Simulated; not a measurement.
# TiSe2 (P-3m1): further runs, part 2 of 2

The steps go on from the part before.

**4. Relaxation of cell and atoms, PBEsol, target pressure 10 GPa, at which the enthalpy is minimised**

The COD entry that gives the cell may itself be a prediction, so a difference from it is no test against experiment.

File input.yaml:

```yaml
crystal:
  lattice:
    - [3.536, 0.0, 0.0]
    - [-1.768, 3.0622658278, 0.0]
    - [0.0, 0.0, 6.004]
  atoms:
    - { symbol: Se, position: [0.6666666667, 0.3333333333, 0.7448] }
    - { symbol: Se, position: [0.3333333333, 0.6666666667, 0.2552] }
    - { symbol: Ti, position: [0.0, 0.0, 0.0] }
kpoints:
  mp_grid: { grid: [9, 9, 5] }
scf:
  occupations: { method: fermi_dirac, width: 0.05 }
hamiltonian:
  xc: pbesol
  pseudopotentials: { kind: all_electron, lapw: { basis_error: 0.002 } }
output:
  forces: true
  stress: true
relax:
  f_tol: 0.005
  max_steps: 60
  cell: { p_target: 10 }
```

Potentials or basis: all-electron LAPW, scalar-relativistic.

On the command line:

```sh
$ dft run input.yaml --threads 2 --pin off --max-ram 8192MiB --backend cpu --events-out ev --progress --plain --runs-dir out
```

The program printed:

```text
Warning: RAYON_NUM_THREADS=2 ignored (pool sized by the plan → 2); use --threads N
The last accepted step is kept in <dir> (removed where the run ends without a failure and the disk answers)
LAPW: plane waves up to 8.350 Å⁻¹, error target 2.0e-3 eV per atom; small_component_spin mean_spin; Ti in spheres of 1.239 Å, 12 of its electrons in bands, Dirac shells []; Se in spheres of 1.237 Å, 24 of its electrons in bands, Dirac shells [] (how accurate: hamiltonian.pseudopotentials.lapw.basis_error, Limitations)
Engine: dft, aarch64-unknown-linux-gnu
Pseudopotentials: kind: all_electron
Pseudopotential: Se, LAPW, valence charge 24, lapw/all_electron/scalar/gaussian/Se, Koelling and Harmon's equation, gaussian nucleus
Pseudopotential: Ti, LAPW, valence charge 12, lapw/all_electron/scalar/gaussian/Ti, Koelling and Harmon's equation, gaussian nucleus
Functional definition: PBEsol
  exchange = pbesol_x
  correlation = pbesol_c
Crystal: 3 atoms, lattice volume = 65.012 Å³
Basis set: ecut = 265.65141333269537 eV, 651 PW (Γ), exchange–correlation at level 2
Bands: 36, of which v1, the nominal top of the filled ones, is band 30 counted from 1 (29 counted from 0)
Symmetry: 12 space group operations
Space group: P-3m1 (ITA 164), of the structure as read, at distance tolerance 4.0e-5 Å
k-points: 50 of 405
Non-local potential: Se, projectors of the file, none
Non-local potential: Ti, projectors of the file, none
Initial density: superposition of atomic densities (chi_scale 0.1, normalization cell, long waves kept (reshape's long-wave potential 0.10 eV rms))
Initial wavefunctions: plane waves of lowest kinetic energy (no species holds an atomic orbital)
Functional: x = pbesol(κ = 0.804, μ = 0.12345679012345678), c = pbesol(β = 0.046)
iter 1 solved again at ethr=1.61e-3 eV; its pass at ethr=1.00e-1 eV (dr2=9.68e-1 eV) is discarded
SCF iter   1: F=—  HF=-155373.039926 eV  |F-HF|=—  |Δ(HF+E_count)|=         —  Δρ=3.31e-2  dr2=9.69e-1  ethr=1.61e-3  ⟨swp⟩=2.0  Hψ=11687  notcnv=0
preconditioner: auto → LDOS  [metal: Δε(μ)=0.064 eV  Ē_g=8.325 eV  σ=0.050 eV  W_gap=0.31  n_scr=22 (ndim 8)  ℏωp=18.4 eV  f_vac=0.043  D(μ)=0.59/eV (n_scr^D=2)  β→1.0]
SCF iter   2: F=—  HF=-155373.156642 eV  |F-HF|=—  |Δ(HF+E_count)|=   1.17e-1  Δρ=3.28e-2  dr2=1.07e0  ethr=1.61e-3  ⟨swp⟩=3.0  Hψ=6218  notcnv=0
iter 3 solved again at ethr=1.37e-4 eV; its pass at ethr=1.61e-3 eV (dr2=8.23e-2 eV) is discarded
SCF iter   3: F=—  HF=-155372.627271 eV  |F-HF|=—  |Δ(HF+E_count)|=   5.29e-1  Δρ=7.35e-3  dr2=8.22e-2  ethr=1.37e-4  ⟨swp⟩=2.0  Hψ=9510  notcnv=0
SCF iter   4: F=—  HF=-155372.615719 eV  |F-HF|=—  |Δ(HF+E_count)|=         —  Δρ=2.03e-3  dr2=6.72e-3  ethr=1.37e-4  ⟨swp⟩=2.0  Hψ=5581  notcnv=0
the basis was enlarged: its passes take 85.0 KiB over the memory plan, 2 of 2 planned eigensolver slots
SCF iter   5: F=—  HF=-155372.613232 eV  |F-HF|=—  |Δ(HF+E_count)|=   2.49e-3  Δρ=2.92e-4  dr2=3.45e-5  ethr=1.12e-5  ⟨swp⟩=2.7  Hψ=5415  notcnv=0
SCF iter   6: F=—  HF=-155372.613248 eV  |F-HF|=—  |Δ(HF+E_count)|=   1.60e-5  Δρ=3.65e-5  dr2=5.10e-7  ethr=5.75e-8  ⟨swp⟩=3.0  Hψ=5497  notcnv=0
SCF iter   7: F=—  HF=-155372.613248 eV  |F-HF|=—  |Δ(HF+E_count)|=   4.70e-7  Δρ=6.79e-6  dr2=2.03e-8  ethr=8.50e-10  ⟨swp⟩=2.8  Hψ=5434  notcnv=0
SCF iter   8: F=-155372.613248 eV  HF=-155372.613248 eV  |F-HF|=1.25e-9  |Δ(HF+E_count)|=   6.77e-8  Δρ=2.20e-6  dr2=1.42e-9  ethr=3.39e-11  ⟨swp⟩=2.8  Hψ=5487  notcnv=0
SCF 1 converged in 8 iterations: F = -155372.613248 eV  dr2 = 1.42e-9
relax step   1: F+E_penalty+E_count = -155372.61324843 eV  Δ(F+E_penalty+E_count) = +0.000e0 eV  max|allowed force component| = 9.637e-2 eV/Å  Δτ_max = 0.0000 Å  P = -2.321 GPa  Ω = 65.012 Å³  (8 SCF iters, accepted)
Crystal: 3 atoms, lattice volume = 56.249 Å³
Basis set: ecut = 292.5716375074647 eV, 651 PW (Γ), exchange–correlation at level 2
Initial density: handed on by an earlier stage of this run
[... 31 lines left out ...]
preconditioner: auto → LDOS  [metal: Δε(μ)=0.022 eV  Ē_g=8.753 eV  σ=0.050 eV  W_gap=0.11  n_scr=22 (ndim 8)  ℏωp=20.3 eV  f_vac=0.016  D(μ)=0.95/eV (n_scr^D=2)  β→1.0]
SCF iter   2: F=—  HF=-155372.426143 eV  |F-HF|=—  |Δ(HF+E_count)|=   1.51e-4  Δρ=1.82e-3  dr2=4.52e-3  ethr=9.26e-6  ⟨swp⟩=2.2  Hψ=5178  notcnv=0
iter 3 solved again at ethr=1.25e-7 eV; its pass at ethr=7.53e-6 eV (dr2=7.51e-5 eV) is discarded
[... 13 lines left out ...]
SCF iter   4: F=-155372.410045 eV  HF=-155372.410045 eV  |F-HF|=4.95e-10  |Δ(HF+E_count)|=   1.81e-6  Δρ=7.74e-6  dr2=1.87e-8  ethr=4.41e-9  ⟨swp⟩=2.0  Hψ=5160  notcnv=0
SCF 5 converged in 4 iterations: F = -155372.410045 eV  dr2 = 1.87e-8
relax step   5: F+E_penalty+E_count = -155372.41004458 eV  Δ(F+E_penalty+E_count) = +1.515e-2 eV  max|allowed force component| = 4.214e-2 eV/Å  Δτ_max = 0.0055 Å  P = +10.095 GPa  Ω = 53.228 Å³  (4 SCF iters, accepted)
Crystal: 3 atoms, lattice volume = 53.193 Å³
Basis set: ecut = 303.6734392224451 eV, 651 PW (Γ), exchange–correlation at level 2
iter 1 solved again at ethr=1.71e-7 eV; its pass at ethr=1.00e-1 eV (dr2=1.03e-4 eV) is discarded
SCF iter   1: F=—  HF=-155372.408229 eV  |F-HF|=—  |Δ(HF+E_count)|=         —  Δρ=2.48e-4  dr2=3.11e-5  ethr=1.71e-7  ⟨swp⟩=4.5  Hψ=10950  notcnv=0
preconditioner: auto → LDOS  [metal: Δε(μ)=0.010 eV  Ē_g=8.744 eV  σ=0.050 eV  W_gap=0.05  n_scr=22 (ndim 8)  ℏωp=20.4 eV  f_vac=0.014  D(μ)=0.98/eV (n_scr^D=2)  β→1.0]
SCF iter   2: F=—  HF=-155372.408226 eV  |F-HF|=—  |Δ(HF+E_count)|=   3.76e-6  Δρ=1.21e-4  dr2=1.24e-5  ethr=5.18e-8  ⟨swp⟩=3.0  Hψ=5528  notcnv=0
iter 3 solved again at ethr=7.50e-10 eV; its pass at ethr=2.06e-8 eV (dr2=4.50e-7 eV) is discarded
SCF iter   3: F=—  HF=-155372.408219 eV  |F-HF|=—  |Δ(HF+E_count)|=   6.22e-6  Δρ=2.66e-5  dr2=4.49e-7  ethr=7.50e-10  ⟨swp⟩=2.0  Hψ=9131  notcnv=0
SCF iter   4: F=-155372.408219 eV  HF=-155372.408219 eV  |F-HF|=2.56e-8  |Δ(HF+E_count)|=   1.99e-7  Δρ=4.57e-6  dr2=1.04e-8  ethr=7.49e-10  ⟨swp⟩=2.4  Hψ=5195  notcnv=0
SCF 6 converged in 4 iterations: F = -155372.408219 eV  dr2 = 1.04e-8
relax step   6: F+E_penalty+E_count = -155372.40821914 eV  Δ(F+E_penalty+E_count) = +1.825e-3 eV  max|allowed force component| = 1.074e-3 eV/Å  Δτ_max = 0.0024 Å  P = +9.987 GPa  Ω = 53.193 Å³  (4 SCF iters, accepted)
iter 1 solved again at ethr=3.31e-11 eV; its pass at ethr=1.00e-1 eV (dr2=1.99e-8 eV) is discarded
SCF iter   1: F=—  HF=-155372.408237 eV  |F-HF|=—  |Δ(HF+E_count)|=         —  Δρ=5.78e-6  dr2=1.25e-8  ethr=3.31e-11  ⟨swp⟩=5.2  Hψ=14572  notcnv=0  reapply=48
preconditioner: auto → LDOS  [metal: Δε(μ)=0.010 eV  Ē_g=8.745 eV  σ=0.050 eV  W_gap=0.05  n_scr=22 (ndim 8)  ℏωp=20.4 eV  f_vac=0.014  D(μ)=0.98/eV (n_scr^D=2)  β→1.0]
SCF iter   2: F=-155372.408236 eV  HF=-155372.408236 eV  |F-HF|=4.59e-8  |Δ(HF+E_count)|=   1.63e-6  Δρ=2.48e-6  dr2=1.31e-8  ethr=2.08e-11  ⟨swp⟩=3.0  Hψ=5772  notcnv=0
SCF 7 converged in 2 iterations: F = -155372.408236 eV  dr2 = 1.31e-8
relax step   7: F+E_penalty+E_count = -155372.40823557 eV  Δ(F+E_penalty+E_count) = -1.642e-5 eV  max|allowed force component| = 1.164e-3 eV/Å  Δτ_max = 0.0000 Å  P = +9.986 GPa  Ω = 53.193 Å³  stress off target by 2.32e-2 GPa  SCF on the basis re-selected at this cell (its energy is not comparable with the rows above)  (2 SCF iters)
basis re-selected at this cell: Δ(F+E_penalty+E_count) = -1.642e-5 eV, ΔP = -0.001 GPa vs the last step (what re-selecting the basis moved, after the strain that the cell walked since its last selection, with what the two solves' SCF thresholds leave and, on support functions, any second-order correction that the steps lacked; it is no measure of the basis error at this ecutwfc). This SCF's stress stands 2.32e-2 GPa from its target on what of the cell is left free (relax.cell.stress_tol is 5.00e-2 GPa) and its largest allowed force component is 1.16e-3 eV/Å (relax.f_tol is 5.00e-3 eV/Å): within both
SCF converged after 2 iterations
Free energy (F): -155372.408236 eV
Harris-Foulkes:  -155372.408236 eV  (|F-HF|=4.59e-8)
Internal energy: -155372.400424 eV  (E = F + TS)
E sigma→0 (E₀):  -155372.404330 eV
Entropy (-TS):   -0.007812 eV (-2.604 meV/atom)
Fermi energy:    13.517488 eV
--- Per-component energies (eV) ---
  E_band       = -3137.839623
  E_kinetic    = 158721.748591
  E_xc         = -5825.853089
  E_electrostatic = -308268.295926  (all electrons and nuclei)
  E_smearing   = -0.007812  (= −TS)
  E_closure    = 0.000000  (closes the sum)
  E_atoms      = -155354.288798  (free atoms, spherical and without spin; not in F)
  Σ components = -155372.408236   (vs F -155372.408236, Δ=0.00e0)
  Basis errors (estimates in eV, not in F): energy 1.0e-3 per atom: plane waves 9.7e-4 (5.7e-4 summed), levels above the bands 1.3e-45, relativity 1.9e-8, radial functions 3.9e-5, core shells 1.2e-5; eigenvalues (radial functions only) 5.8e-7; not estimated: angular momenta, meshes, grids; target (lapw.basis_error) 2.0e-3; muffin-tin radii Ti 1.159 Å, Se 1.157 Å
--- Forces (eV/Å), atoms counted from 1 ---
  atom   1  Se    -0.00000000     0.00000000     0.00116401
  atom   2  Se     0.00000000     0.00000000    -0.00116401
  atom   3  Ti     0.00000000    -0.00000000     0.00000000
  max |Σ_I F_I| component: 2.31e-18 eV/Å
--- Stress (GPa, compression-positive) ---
        9.989872      -0.000000      -0.000000
       -0.000000       9.989872      -0.000000
       -0.000000      -0.000000       9.976835
  P = ⅓ Tr σ = 9.9855 GPa (99.855 kbar)
--- Relaxed structure (6 steps of the walk, 6 accepted, 1 SCFs on fresh bases) ---
  F+E_penalty+E_count = -155372.40823557 eV   max|allowed force component| = 1.164e-3 eV/Å   (the final SCF, on the basis selected at the relaxed cell)
  cell:  # Å, volume = 53.1929 Å³
    - [3.330540491315817, 2.653367482893474e-33, -6.157973820206309e-17]
    - [-1.6652702456579085, 2.884332673812203, 1.5394934550515778e-17]
    - [-1.0456016633599734e-16, -3.018392009030005e-17, 5.537245060686756]
  atoms:
    - { symbol: Se, position: [0.6666666666666665, 0.33333333333333326, 0.7170841605255559] }
    - { symbol: Se, position: [0.33333333333333326, 0.6666666666666665, 0.28291583947444415] }
    - { symbol: Ti, position: [-6.862213717951123e-34, 2.8552675352455046e-35, 7.70474561837356e-19] }
```

Run time: 64 s. Hardware: 2 threads of Arm Neoverse V1, shared host; peak memory 0.45 GiB.

Results:

```yaml
Free_energy: -155372.4082 eV
Relaxed_volume: 17.73 Å³/atom
Relaxed_cell: a = 3.331 Å, b = 3.331 Å, c = 5.537 Å, α = 90.00°, β = 90.00°, γ = 120.00°
Space_group_after_relaxing_to_0.05_Å: P-3m1 (No. 164)
Energy_change_on_relaxing_the_enthalpy_is_what_falls: +68.3 meV/atom
Ionic_steps: 7
Pressure_after_relaxing: 10.0 GPa
```

Step by step:
```csv
step,energy change (eV),largest force (eV/Å),volume (Å³)
1,0.0000,0.0964,65.01
2,0.0755,0.2982,56.25
3,0.2927,0.2221,52.01
4,0.1881,0.0373,53.48
5,0.2032,0.0421,53.23
6,0.2050,0.0011,53.19
7,0.2050,0.0012,53.19
```

Final structure:
```yaml
crystal:
  lattice:
    - [3.33054, 0.00000, 0.00000]
    - [-1.66527, 2.88433, 0.00000]
    - [0.00000, 0.00000, 5.53725]
  atoms:
    - { symbol: Se, position: [0.66667, 0.33333, 0.71708] }
    - { symbol: Se, position: [0.33333, 0.66667, 0.28292] }
    - { symbol: Ti, position: [0.00000, 0.00000, 0.00000] }
```

Caveat: the volume moved by over 15 %; this functional lacks dispersion, which binds the layers, so the pressure and a relaxed spacing across them are unreliable.

**5. Relaxation of cell and atoms, PBEsol, target pressure 20 GPa, at which the enthalpy is minimised**

Changes to input.yaml since step 4:

```diff
@@ -22,2 +22,2 @@
   max_steps: 60
-  cell: { p_target: 10 }
+  cell: { p_target: 20 }
```

Potentials or basis: all-electron LAPW, scalar-relativistic.

On the command line:

```sh
$ dft run input.yaml --threads 2 --pin off --max-ram 8192MiB --backend cpu --events-out ev --progress --plain --runs-dir out
```

The program printed:

```text
Warning: RAYON_NUM_THREADS=2 ignored (pool sized by the plan → 2); use --threads N
[... 1 set-up line as earlier in the session ...]
LAPW: plane waves up to 8.350 Å⁻¹, error target 2.0e-3 eV per atom; small_component_spin mean_spin; Ti in spheres of 1.239 Å, 12 of its electrons in bands, Dirac shells []; Se in spheres of 1.237 Å, 24 of its electrons in bands, Dirac shells [] (how accurate: hamiltonian.pseudopotentials.lapw.basis_error, Limitations)
[... 7 set-up lines as earlier in the session ...]
Crystal: 3 atoms, lattice volume = 65.012 Å³
Basis set: ecut = 265.65141333269537 eV, 651 PW (Γ), exchange–correlation at level 2
Bands: 36, of which v1, the nominal top of the filled ones, is band 30 counted from 1 (29 counted from 0)
[... 2 set-up lines as earlier in the session ...]
k-points: 50 of 405
[... 5 set-up lines as earlier in the session ...]
iter 1 solved again at ethr=1.61e-3 eV; its pass at ethr=1.00e-1 eV (dr2=9.68e-1 eV) is discarded
SCF iter   1: F=—  HF=-155373.039926 eV  |F-HF|=—  |Δ(HF+E_count)|=         —  Δρ=3.31e-2  dr2=9.69e-1  ethr=1.61e-3  ⟨swp⟩=2.0  Hψ=11687  notcnv=0
preconditioner: auto → LDOS  [metal: Δε(μ)=0.064 eV  Ē_g=8.325 eV  σ=0.050 eV  W_gap=0.31  n_scr=22 (ndim 8)  ℏωp=18.4 eV  f_vac=0.043  D(μ)=0.59/eV (n_scr^D=2)  β→1.0]
SCF iter   2: F=—  HF=-155373.156642 eV  |F-HF|=—  |Δ(HF+E_count)|=   1.17e-1  Δρ=3.28e-2  dr2=1.07e0  ethr=1.61e-3  ⟨swp⟩=3.0  Hψ=6218  notcnv=0
iter 3 solved again at ethr=1.37e-4 eV; its pass at ethr=1.61e-3 eV (dr2=8.23e-2 eV) is discarded
SCF iter   3: F=—  HF=-155372.627271 eV  |F-HF|=—  |Δ(HF+E_count)|=   5.29e-1  Δρ=7.35e-3  dr2=8.22e-2  ethr=1.37e-4  ⟨swp⟩=2.0  Hψ=9510  notcnv=0
SCF iter   4: F=—  HF=-155372.615719 eV  |F-HF|=—  |Δ(HF+E_count)|=         —  Δρ=2.03e-3  dr2=6.72e-3  ethr=1.37e-4  ⟨swp⟩=2.0  Hψ=5581  notcnv=0
the basis was enlarged: its passes take 85.0 KiB over the memory plan, 2 of 2 planned eigensolver slots
SCF iter   5: F=—  HF=-155372.613232 eV  |F-HF|=—  |Δ(HF+E_count)|=   2.49e-3  Δρ=2.92e-4  dr2=3.45e-5  ethr=1.12e-5  ⟨swp⟩=2.7  Hψ=5415  notcnv=0
[... 79 lines left out ...]
SCF iter   2: F=-155372.016613 eV  HF=-155372.016613 eV  |F-HF|=1.62e-8  |Δ(HF+E_count)|=   1.33e-6  Δρ=4.94e-6  dr2=1.61e-8  ethr=3.48e-11  ⟨swp⟩=3.0  Hψ=5364  notcnv=0
SCF 7 converged in 2 iterations: F = -155372.016613 eV  dr2 = 1.61e-8
relax step   7: F+E_penalty+E_count = -155372.01661315 eV  Δ(F+E_penalty+E_count) = -1.937e-5 eV  max|allowed force component| = 1.165e-3 eV/Å  Δτ_max = 0.0000 Å  P = +19.996 GPa  Ω = 48.901 Å³  stress off target by 4.71e-3 GPa  SCF on the basis re-selected at this cell (its energy is not comparable with the rows above)  (2 SCF iters)
basis re-selected at this cell: Δ(F+E_penalty+E_count) = -1.937e-5 eV, ΔP = -0.000 GPa vs the last step (what re-selecting the basis moved, after the strain that the cell walked since its last selection, with what the two solves' SCF thresholds leave and, on support functions, any second-order correction that the steps lacked; it is no measure of the basis error at this ecutwfc). This SCF's stress stands 4.71e-3 GPa from its target on what of the cell is left free (relax.cell.stress_tol is 5.00e-2 GPa) and its largest allowed force component is 1.17e-3 eV/Å (relax.f_tol is 5.00e-3 eV/Å): within both
SCF converged after 2 iterations
Free energy (F): -155372.016613 eV
Harris-Foulkes:  -155372.016613 eV  (|F-HF|=1.62e-8)
Internal energy: -155372.009664 eV  (E = F + TS)
E sigma→0 (E₀):  -155372.013138 eV
Entropy (-TS):   -0.006950 eV (-2.317 meV/atom)
Fermi energy:    15.174307 eV
--- Per-component energies (eV) ---
  E_band       = -3046.172142
  E_kinetic    = 158729.539603
  E_xc         = -5828.221787
  E_electrostatic = -308273.327480  (all electrons and nuclei)
  E_smearing   = -0.006950  (= −TS)
  E_closure    = 0.000000  (closes the sum)
  E_atoms      = -155354.288798  (free atoms, spherical and without spin; not in F)
  Σ components = -155372.016613   (vs F -155372.016613, Δ=0.00e0)
  Basis errors (estimates in eV, not in F): energy 1.2e-3 per atom: plane waves 1.1e-3 (6.6e-4 summed), levels above the bands 2.6e-46, relativity 1.6e-8, radial functions 3.0e-5, core shells 2.3e-5; eigenvalues (radial functions only) 4.6e-7; not estimated: angular momenta, meshes, grids; target (lapw.basis_error) 2.0e-3; muffin-tin radii Ti 1.127 Å, Se 1.125 Å
--- Forces (eV/Å), atoms counted from 1 ---
  atom   1  Se     0.00000000     0.00000000    -0.00116542
  atom   2  Se    -0.00000000    -0.00000000     0.00116542
  atom   3  Ti     0.00000000    -0.00000000     0.00000000
  max |Σ_I F_I| component: 4.63e-18 eV/Å
--- Stress (GPa, compression-positive) ---
       19.995294       0.000000      -0.000000
        0.000000      19.995294      -0.000000
       -0.000000      -0.000000      19.997009
  P = ⅓ Tr σ = 19.9959 GPa (199.959 kbar)
--- Relaxed structure (6 steps of the walk, 6 accepted, 1 SCFs on fresh bases) ---
  F+E_penalty+E_count = -155372.01661315 eV   max|allowed force component| = 1.165e-3 eV/Å   (the final SCF, on the basis selected at the relaxed cell)
  cell:  # Å, volume = 48.9006 Å³
    - [3.233445732655248, 1.287165502339813e-32, -8.433390320011392e-17]
    - [-1.616722866327624, 2.800246146237831, 2.1083475800028487e-17]
    - [-1.4319591482239175e-16, -4.133709998478129e-17, 5.400731705248826]
  atoms:
    - { symbol: Se, position: [0.6666666666666665, 0.33333333333333326, 0.7083821217001568] }
    - { symbol: Se, position: [0.33333333333333326, 0.6666666666666665, 0.2916178782998431] }
    - { symbol: Ti, position: [-7.216645476746241e-35, 2.161923411008068e-35, -1.4836824602749686e-67] }
```

Run time: 67 s. Hardware: 2 threads of Arm Neoverse V1, shared host; peak memory 0.44 GiB.

Results:

```yaml
Free_energy: -155372.0166 eV
Relaxed_volume: 16.30 Å³/atom
Relaxed_cell: a = 3.233 Å, b = 3.233 Å, c = 5.401 Å, α = 90.00°, β = 90.00°, γ = 120.00°
Space_group_after_relaxing_to_0.05_Å: P-3m1 (No. 164)
Energy_change_on_relaxing_the_enthalpy_is_what_falls: +198.9 meV/atom
Ionic_steps: 7
Pressure_after_relaxing: 20.0 GPa
```

Step by step:
| step | energy change (eV) | largest force (eV/Å) | volume (Å³) |
| --- | --- | --- | --- |
| 1 | 0.0000 | 0.0964 | 65.01 |
| 2 | 0.1077 | 0.7181 | 56.18 |
| 3 | 0.4698 | 0.2565 | 50.04 |
| 4 | 0.6562 | 0.1151 | 48.45 |
| 5 | 0.5934 | 0.0035 | 48.93 |
| 6 | 0.5967 | 0.0011 | 48.90 |
| 7 | 0.5966 | 0.0012 | 48.90 |

Final structure:
```
Se Ti
1.0
     3.23345    0.00000    0.00000
    -1.61672    2.80025    0.00000
     0.00000    0.00000    5.40073
Se Ti
2 1
Cartesian
  1.6167 0.9334 3.8258
  0.0000 1.8668 1.5749
  0.0000 0.0000 0.0000
```

Caveat: the volume moved by over 15 %; this functional lacks dispersion, which binds the layers, so the pressure and a relaxed spacing across them are unreliable.

**6. Summary**

| cell | pressure (GPa) |
| --- | --- |
| relaxed | 0.0 |
| relaxed to 5 GPa | 5.0 |
| relaxed to 10 GPa | 10.0 |
| relaxed to 20 GPa | 20.0 |

Alike in all rows: task relaxation of cell and atoms; level PBEsol; potentials or basis all-electron LAPW, scalar-relativistic; no spin polarisation; k mesh 9 × 9 × 5; smearing fermi-dirac 0.05 eV; basis error allowed 0.002 eV/atom.

Caveats: this functional lacks dispersion, which binds the layers, so the pressure and a relaxed spacing across them are unreliable; the volume moved by over 15 % (some runs).

Compare energies only between runs with the same functional and basis.
